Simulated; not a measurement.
BaMn2Bi2 (I4/mmm)

Level of theory: DFT PBE, scalar-relativistic, plane waves, PAW.

Plane waves to 420 eV, a k mesh through Γ of 12×12×12 on the computed 5-atom cell and Gaussian smearing (0.01 eV); collinear spin from starting moments 0 -4.28 4.28 0 0 μB.

The structure is relaxed at this level of theory with its symmetry kept. Whether it is the stable form of this composition wasn't checked.

```
CELL_PARAMETERS angstrom
-2.24010 2.24010 7.27573
2.24010 -2.24010 7.27573
2.24010 2.24010 -7.27573
ATOMIC_POSITIONS crystal
Ba 0.00000 0.00000 0.00000
Mn 0.25000 0.75000 0.50000
Mn 0.75000 0.25000 0.50000
Bi 0.36666 0.36666 0.00000
Bi 0.63334 0.63334 0.00000
```

* Space group: I4/mmm (No. 139)
* Volume per atom: 197.1 bohr³
* Formation energy from the elements' standard states (uncorrected): -0.199 eV/atom
* Kohn–Sham band gap: 0.17 eV
* Löwdin character of the top 1 eV of the valence band: Bi 6p 49 %, Mn 3d 41 %, unprojected 7 %
* Löwdin character of the lowest 1 eV of the conduction band: Mn 3d 71 %, unprojected 18 % (semilocal functionals without a Hubbard U place empty 3d levels too low)
* Bader charges (e): Ba (1 in the cell) 1.26, Mn (2 in the cell) 0.44, Bi (2 in the cell) -1.07
* Total moment: 0.00 μB per cell
* Site moments (μB; atoms counted from 1 over the whole cell): Mn (atom 2) -3.89, Mn (atom 3) 3.89

Spin-orbit coupling is left out, which matters for the bands of heavy elements.

Only this magnetic start was tried.

Cost: 1 run of about 23 core-minutes, on Arm Neoverse V1 (shared hosts).